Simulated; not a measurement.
## CdTe: the change of energy above lowest point and pressure with volume scale

Results calculated with an electronic-structure code, not measured. Free energy against uniform scaling of the volume at fixed shape and fractions; periodic cell, basis, potentials, k mesh and filling as listed.

The cell before it is scaled or strained (space group P3_121, No. 152):
```
cell vectors (Å)
   4.6240     0.0000     0.0000
  -2.3120     4.0045     0.0000
   0.0000     0.0000    10.5001
atoms (fractions of the cell vectors)
Cd  0.50612  0.00000  0.33333
Cd  0.00000  0.50612  0.66667
Cd  0.49388  0.49388  0.00000
Te  0.50264  0.00000  0.83333
Te  0.00000  0.50264  0.16667
Te  0.49736  0.49736  0.50000
```

Settings of every row: functional r2SCAN; dispersion none; potentials PAW; wave cutoff 600 eV; density cutoff 2400 eV; k mesh 6x6x2; k shift 0x0x0; occupations fixed; smearing width 0 eV; spin none.

Limits: coarse k mesh, up to 40 meV an atom off; no spin-orbit coupling, which can matter with elements this heavy; the cell comes from a prototype or a list of computed structures and needn't be the stable phase.

```csv
row,volume scale,V (Å³/atom),energy above lowest point (meV/atom),pressure (GPa)
1,0.94,30.46,4.5,1.6
2,0.96,31.109,0.2,0.54
3,0.98,31.757,0,-0.4
4,1,32.405,?,?
5,1.02,33.053,9.9,-1.99
6,1.04,33.701,19.3,-2.65
7,1.06,34.349,31.3,-3.24
```

Question: what energy above lowest point and pressure should row 4 give?

Worked fit of energy above lowest point. Take u = (V_r/V)^(2/3) − 1 with V_r = 32.405 Å³ an atom, which is twice the finite (Eulerian) strain; such expansions in the strain, on which the Birch-Murnaghan equation of state is built, carry the rest volume and the bulk modulus. The shown rows have u = 0.04213, 0.02758, 0.01356, -0.01311, -0.0258, -0.0381. Least squares give energy above lowest point = 3.34 − 376.4 × u + 9477 × u² + 2547 × u³ meV/atom; a parabola predicts inner rows, each left out in turn, worse (root mean square 0.06 against 0.031 meV/atom). All shown rows lie on it to the printed digit. Its lowest point lies at u = 0.0197, or V = 31.47 Å³ an atom, and the curvature there gives the bulk modulus at fixed shape and fractions, B = (4/9)(1 + u)² E″(u)/V = 45.3 GPa. Letting shape and atoms relax would as a rule lower it, by much in layered, chain or molecular crystals. The withheld row has u = 0, so the fit gives 3.34 − 376.4 × (0) + 9477 × (0)² + 2547 × (0)³ = 3.3 meV/atom.

The calculation gave 3.4 meV/atom. The fit lies 0.1 meV/atom (2.9 % of the value, 0.32 % of the column's range) below it, one unit of the last digit.

Worked fit of pressure. Take u = (V_r/V)^(2/3) − 1 with V_r = 32.405 Å³ an atom, which is twice the finite (Eulerian) strain; such expansions in the strain, on which the Birch-Murnaghan equation of state is built, carry the rest volume and the bulk modulus. The shown rows have u = 0.04213, 0.02758, 0.01356, -0.01311, -0.0258, -0.0381. Least squares give pressure = −1.242 + 59.53 × u + 187.1 × u² GPa; a straight line predicts inner rows, each left out in turn, worse (root mean square 0.11 against 0.0028 GPa). All shown rows lie on it to the printed digit. The pressure vanishes at u = 0.0196, or V = 31.47 Å³ an atom, and there the bulk modulus at fixed shape and fractions is B = −V dP/dV = (2/3)(1 + u) dP/du = 45.5 GPa. Letting shape and atoms relax would as a rule lower it, by much in layered, chain or molecular crystals. The withheld row has u = 0, so the fit gives −1.242 + 59.53 × (0) + 187.1 × (0)² = -1.24 GPa.

The calculation gave -1.24 GPa. The fit meets it to the printed digit.

Run times: 7 timed runs behind this (inputs of 6 atoms) needed 34 to 37 s of wall time each (median 35 s), on one thread of Arm Neoverse V1. The hosts were shared, and the program was a development build.
